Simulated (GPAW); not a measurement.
Crystal: SiC (Moissanite).

```
Si C
1.0
     3.07600    0.00000    0.00000
    -1.53800    2.66389    0.00000
     0.00000    0.00000    5.04800
Si C
2 2
Direct
  0.66667 0.33333 0.50000
  0.33333 0.66667 0.00000
  0.66667 0.33333 0.88500
  0.33333 0.66667 0.38500
```

```yaml
Program: GPAW 26.7.0
Task: relaxation of cell and atoms
Functional: r2SCAN
Potentials_or_basis: GPAW PAW data sets (gpaw-data 1.2.1)
Cutoff: 800 eV
Basis: pw
k_mesh: 7 × 7 × 4
Occupations: fermi-dirac, width 0.05 eV
Spin: no spin polarisation
```

At the start: pressure 1.3 GPa; volume 10.34 Å³/atom.

Where does the relaxation end?

Over 6 steps the energy falls by 9.4 meV/atom and the volume is 10.39 Å³/atom (+0.5 %); space group P6_3mc (No. 186, to 0.05 Å).

Step by step:
```tsv
step	energy change (eV)	largest force (eV/Å)	pressure (GPa)	volume (Å³)
1	0.0000	0.7713	1.35	41.36
2	-0.0271	0.4149	0.94	41.40
3	-0.0372	0.0453	0.53	41.46
4	-0.0374	0.0020	0.47	41.47
5	-0.0375	0.0126	0.36	41.49
6	-0.0377	0.0151	0.03	41.55
```

Final structure:
```
Si C
1.0
     3.08102    0.00000    0.00000
    -1.54051    2.66824    0.00000
     0.00000    0.00000    5.05457
Si C
2 2
Direct
  0.66667 0.33333 0.50448
  0.33333 0.66667 0.00448
  0.66667 0.33333 0.88054
  0.33333 0.66667 0.38054
```

Caveat: the real-space grid changes only in steps as the cell moves; the PAW data sets were made with another functional, which shifts forces and pressure a little.

Timing: the r2SCAN cell relaxation behind this (4 atoms in its input) took 11 min on one thread of Arm Neoverse V1. The host was shared with other jobs.
